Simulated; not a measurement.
One input, then a changed one: BiTeBr

First run: DFT, PBEsol, PAW with the program's default frozen-core files, scalar-relativistic.

Command: `dft run input.yaml --threads 1 --pin off --max-ram 3072MiB --backend cpu --events-out ev --progress --plain --runs-dir out` It took 43 s on 1 thread of Arm Neoverse V2, with other jobs on the host, peak memory 0.38 GiB.

```yaml
crystal:
  lattice:
    - [4.0823710193, 0.0, 0.0]
    - [-2.0411855097, 3.5354370104, 0.0]
    - [0.0, 0.0, 6.4487873373]
  atoms:
    - { symbol: Bi, position: [0.0, 0.0, 0.00614795] }
    - { symbol: Te, position: [0.3333333333, 0.6666666667, 0.26093199] }
    - { symbol: Br, position: [0.6666666667, 0.3333333333, 0.73292006] }
kpoints:
  mp_grid: { grid: [8, 8, 4] }
scf:
  occupations: { method: fermi_dirac, width: 0.03 }
hamiltonian:
  xc: pbesol
  pseudopotentials: { kind: paw }
output:
  forces: true
  stress: true
  write_density: true
  write_potential: true
  elf: true
  volumetric_format: npy
relax:
  f_tol: 0.01
  max_steps: 30
  cell: { stress_tol: 0.1, fix: [volume] }
```

The base volume is that of a database entry, so it needn't be at zero pressure; the structure needn't be the stable phase, at rest or compressed.

This run: shape and atoms relaxed at 0.85 of the base cell's volume.

It converges in 33 SCF iterations over all geometries at a pressure of 2.89 GPa, largest force 0.003 eV/Å, ending at 31.03 Å³/atom, cutoff 420 eV.

The input is then changed:

```diff
 kpoints:
-  mp_grid: { grid: [8, 8, 4] }
+  mp_grid: { grid: [3, 3, 1] }
 scf:
   stress: true
-  write_density: true
-  write_potential: true
-  elf: true
-  volumetric_format: npy
 relax:
```

**Question.** Predict the outcome of the changed run.

**Answer.** It converges in 29 SCF iterations over all geometries at a pressure of 2.85 GPa, largest force 0.008 eV/Å, ending at 31.03 Å³/atom, cutoff 420 eV, free energy -16.2 meV/atom against the first run's. Some of the changed settings are coarser than converged work would use. Results part of its log:
```
basis re-selected at this cell: Δ(F+E_penalty+E_count) = -1.109e-4 eV, ΔP = -0.005 GPa vs the last step (what re-selecting the basis moved, of the pressure what is left beyond the Pulay correction that the steps carried, after the strain that the cell walked since its last selection, with what the two solves' SCF thresholds leave and, on support functions, any second-order correction that the steps lacked; it is no measure of the basis error at this ecutwfc). This SCF's stress stands 1.66e-3 GPa from its target on what of the cell is left free (relax.cell.stress_tol is 1.00e-1 GPa) and its largest allowed force component is 7.56e-3 eV/Å (relax.f_tol is 1.00e-2 eV/Å): within both
SCF converged after 6 iterations
Free energy (F): -21881.373805 eV
Harris-Foulkes:  -21881.373805 eV  (|F-HF|=0.00e0)
Internal energy: -21881.373805 eV  (E = F + TS)
E sigma→0 (E₀):  -21881.373805 eV
Fermi energy:    8.511236 eV
--- Per-component energies (eV) ---
  E_band       = -390.762590
  E_kinetic    = 617.389238
  E_local      = -3296.643216  (includes V_loc(G=0)·N_el)
  E_nonlocal   = 326.445082
  E_hartree    = 1497.197920
  E_xc         = -536.519325
  E_vxc        = -353.766529  (∫ρ·V_xc dr)
  E_paw        = -17296.539281  (= ΣΔE_a)
  E_vpaw       = -678.582319  (= ΣTr[D̂ρ^β])
  E_aug_tail   = -0.000648  (compensation charges beyond the density's cutoff)
  E_ewald      = -3193.260412
  E_core_change = 0.556838  (= ΣΔE_core)
  E_smearing   = -0.000000  (= −TS)
  E_closure    = -0.000000  (closes the sum)
  Σ components = -21881.373805   (vs F -21881.373805, Δ=0.00e0)
--- Forces (eV/Å), atoms counted from 1 ---
  atom   1  Bi    -0.00000000     0.00000000     0.00382504
  atom   2  Te    -0.00000000     0.00000000    -0.00756103
  atom   3  Br     0.00000000    -0.00000000     0.00373831
  max |Σ_I F_I| component: 2.32e-6 eV/Å
--- Stress (GPa, compression-positive) ---
        2.849646       0.000000      -0.000000
        0.000000       2.849646       0.000000
        0.000000       0.000000       2.847160
  P = ⅓ Tr σ = 2.8488 GPa (28.488 kbar)
--- Relaxed structure (4 steps of the walk, 4 accepted, 1 SCFs on fresh bases) ---
  F+E_penalty+E_count = -21881.37380512 eV   max|allowed force component| = 7.562e-3 eV/Å   (the final SCF, on the basis selected at the relaxed cell)
  cell:  # Å, volume = 93.0751 Å³
    - [4.193868544401515, 2.965605895029637e-11, 3.4792657003348564e-18]
    - [-2.0969342722264406, 3.6319966995693505, -3.479265700363265e-18]
    - [5.496081685226099e-18, -3.1731642404534602e-18, 6.110452506995572]
  atoms:
    - { symbol: Bi, position: [1.5787333778106152e-20, -1.5787333778493724e-20, 0.005680198854038346] }
    - { symbol: Te, position: [0.3333333333333333, 0.6666666666666666, 0.2888439168479615] }
    - { symbol: Br, position: [0.6666666666666669, 0.3333333333333333, 0.7054758842980001] }
```
